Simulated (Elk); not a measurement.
# ThAs (Fm-3m) in Elk: further runs

Aim: see how the results for ThAs move with the level of theory and the settings. Levels: PBEsol+D3, PBEsol+D3(BJ), PBEsol+D4. Tasks: equation of state.

All numbers are computed with Elk 11.2.3 (patched build); they aren't measurements. Logs are shortened: lines on timing, memory, paths and dates and some standing lists are left out, and cuts for length are marked.

### Step 1. The crystal as given

The structure is cubic, space group Fm-3m (No. 225). Conventional cell: a = 5.972 Å, b = 5.972 Å, c = 5.972 Å, α = 90.00°, β = 90.00°, γ = 90.00°. Th (site symmetry m-3m) has 6 As at 2.99 Å as nearest neighbours. As (site symmetry m-3m) is surrounded by 6 Th at 2.99 Å.

### Step 2. Equation of state, PBEsol+D3

run.py reads:

```python
from ase.io import read
from dftd3.ase import DFTD3
from dftd4.ase import DFTD4
from ase.calculators.elk import ELK, ElkProfile

atoms = read("POSCAR", format="vasp")
params = {
    'tasks': [[0]],
    'xctype': 22,
    'ngridk': [6, 6, 6],
    'rgkmax': 10.0,
    'gmaxvr': 20.0,
    'lmaxapw': 10,
    'lmaxo': 8,
    'nrmtscf': 1.5,
    'nxlo': 2,
    'lorbcnd': True,
    'nempty': 8,
    'epspot': 1e-06,
    'epsengy': 1e-05,
    'maxscl': 120,
    'stype': 3,
    'swidth': 0.001837466,
    'tforce': True,
}
atoms.calc = ELK(profile=ElkProfile(command="elk", sppath="./"), directory=".", **params)
print("forces (eV/A)")
print(atoms.get_forces().round(5))
print("energy (eV)", atoms.get_potential_energy())
for name, calc in [('D3', DFTD3(method='pbesol', damping='d3zero')), ('D3(BJ)', DFTD3(method='pbesol', damping='d3bj')), ('D4', DFTD4(method='pbesol'))]:
    copy = atoms.copy()
    copy.calc = calc
    print("dispersion", name, "energy (eV)", copy.get_potential_energy())
print("Fermi level (eV)", atoms.calc.get_fermi_level())
```

Potentials or basis: APW+lo converged.

The run is started by

```console
$ OMP_NUM_THREADS=2 python run.py
```

standard output:

```text
volume (A^3/atom)  free energy (eV/atom)
25.55881  -391702.494925
26.09129  -391702.495527
26.62376  -391702.488667
27.15624  -391702.475321
27.68871  -391702.456236
28.22119  -391702.431775
```

output_name:

```text
standard output
```

It took 3.1 min on 2 threads of Arm Neoverse V1, shared host.

Results:

| Property | Result |
| --- | --- |
| Equilibrium volume | 25.86 Å³/atom |
| Bulk modulus | 113 GPa |
| Pressure derivative of the bulk modulus | 4.5 (rough: it moves with the points fitted) |

Energy against volume, from the lowest point:
```tsv
volume (Å³/atom)	energy (meV/atom)
25.559	0.60
26.091	0.00
26.624	6.86
27.156	20.21
27.689	39.29
28.221	63.75
```

Caveat: spin-orbit coupling is left out, which moves the levels of the heavy elements.

### Step 3. Equation of state, PBEsol+D3(BJ)

run.py is that of step 2.

Potentials or basis: APW+lo converged.

The run is started by

```console
$ OMP_NUM_THREADS=2 python run.py
```

It took 3.1 min on 2 threads of Arm Neoverse V1, shared host.

Results (log left out):

| Property | Result |
| --- | --- |
| Equilibrium volume | 25.54 Å³/atom (rough: see the caveat) |
| Bulk modulus | 117 GPa (rough) |

Energy against volume, from the lowest point:
```csv
volume (Å³/atom),energy (meV/atom)
25.559,0.00
26.091,4.20
26.624,15.75
27.156,33.71
27.689,57.33
28.221,86.26
```

Caveat: the minimum lies near or beyond the end of the volumes run; spin-orbit coupling is left out, which moves the levels of the heavy elements.

### Step 4. Equation of state, PBEsol+D4

run.py is that of step 3.

Potentials or basis: APW+lo converged.

The run is started by

```console
$ OMP_NUM_THREADS=2 python run.py
```

standard output:

```text
volume (A^3/atom)  free energy (eV/atom)
25.55881  -391702.533943
26.09129  -391702.534641
26.62376  -391702.527753
27.15624  -391702.514283
27.68871  -391702.494954
28.22119  -391702.470125
```

output_name:

```text
standard output
```

Run time: 3.1 min. Hardware: 2 threads of Arm Neoverse V1, shared host.

Results:

| Property | Result |
| --- | --- |
| Equilibrium volume | 25.87 Å³/atom |
| Bulk modulus | 114 GPa |
| Pressure derivative of the bulk modulus | 4.4 (rough: it moves with the points fitted) |

Energy against volume, from the lowest point:
```tsv
volume (Å³/atom)	energy (meV/atom)
25.559	0.70
26.091	0.00
26.624	6.89
27.156	20.36
27.689	39.69
28.221	64.52
```

Caveat: spin-orbit coupling is left out, which moves the levels of the heavy elements.

### Step 5. The runs side by side

```csv
level,V0 of scaled cells (Å³/atom),B0 (GPa)
PBEsol+D3,25.86,113
PBEsol+D3(BJ),-,-
PBEsol+D4,25.87,114
```

Alike in all rows: task equation of state; potentials or basis APW+lo converged; no spin polarisation; cell as given; k mesh 6 × 6 × 6; smearing fermi-dirac 0.05 eV; rgkmax 10.

Caveats: spin-orbit coupling is left out, which moves the levels of the heavy elements; the minimum lies near or beyond the end of the volumes run (some runs).

Compare energies only between runs with the same functional and basis.
